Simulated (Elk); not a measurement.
**K: computed DOS**

```cif
data_structure
_symmetry_space_group_name_H-M 'Cmcm'
_symmetry_Int_Tables_number 63
_cell_length_a 4.8759
_cell_length_b 8.0952
_cell_length_c 7.8118
_cell_angle_alpha 90.000
_cell_angle_beta 90.000
_cell_angle_gamma 90.000
_cell_volume 308.34
loop_
_atom_site_label
_atom_site_type_symbol
_atom_site_symmetry_multiplicity
_atom_site_Wyckoff_symbol
_atom_site_fract_x
_atom_site_fract_y
_atom_site_fract_z
_atom_site_occupancy
K1 K 4 c 0.50000 0.67939 0.25000 1
```

The runs use the primitive cell with vectors (2.438, -4.048, 0.000), (2.438, 4.048, 0.000), (0.000, 0.000, 7.812) Å, to which the k mesh refers.

Structure from Materials Project entry mp-972981 (possibly hypothetical), not relaxed further.

Method: DFT, PBE, all-electron APW+lo, Dirac cores, scalar-relativistic bands in Elk 11.2.3 with local patches.

Sampling and basis: a Γ-centred 7×7×4 k mesh, Fermi–Dirac smearing of 0.0272 eV, R·Kmax = 8 on the mean sphere radius, lmax = 10, no spin polarisation; local orbitals for empty d or f shells were added to the species files; no run of a second program bears this one out, and levels, gaps and moments can depend on Elk's basis and start.

States per eV and cell, averaged over 0.6 eV, from -2.1 to 5.9 eV, with energies (bin centres) from the Fermi level; empty bins are left out. The partial columns, the largest 4 alone, are parts inside the muffin-tin spheres by angular momentum, or the part between the spheres (interstitial), summed over atoms of an element.

| E (eV) | total | interstitial | K d | K s | K p |
| --- | --- | --- | --- | --- | --- |
| -1.9 | 0.28 | 0.26 | 0.00 | 0.01 | 0.00 |
| -1.3 | 0.77 | 0.73 | 0.00 | 0.03 | 0.01 |
| -0.7 | 1.16 | 1.08 | 0.01 | 0.05 | 0.02 |
| -0.1 | 1.64 | 1.53 | 0.02 | 0.06 | 0.03 |
| 0.5 | 2.02 | 1.87 | 0.05 | 0.05 | 0.05 |
| 1.0 | 2.09 | 1.92 | 0.08 | 0.02 | 0.06 |
| 1.6 | 3.22 | 2.89 | 0.22 | 0.03 | 0.08 |
| 2.2 | 2.49 | 2.17 | 0.26 | 0.02 | 0.05 |
| 2.8 | 3.94 | 3.31 | 0.54 | 0.03 | 0.07 |
| 3.3 | 3.13 | 2.49 | 0.59 | 0.02 | 0.03 |
| 3.9 | 3.88 | 2.91 | 0.89 | 0.04 | 0.04 |
| 4.5 | 4.12 | 2.98 | 1.02 | 0.06 | 0.05 |
| 5.1 | 4.95 | 3.24 | 1.57 | 0.08 | 0.05 |
| 5.7 | 6.81 | 3.75 | 2.88 | 0.12 | 0.05 |

(1) Which of the resolved shells contributes most within 0.3 eV of the Fermi level?

## Answers

(1) K s, with 3 % of all states there; K p follows with 2 %.

Run time: the Elk run behind this (2 atoms in its input) took 4.5 min of wall time on one thread of AMD EPYC 7R43 (Zen 3). The command was `OMP_NUM_THREADS=1 elk`. The host was shared with other jobs.
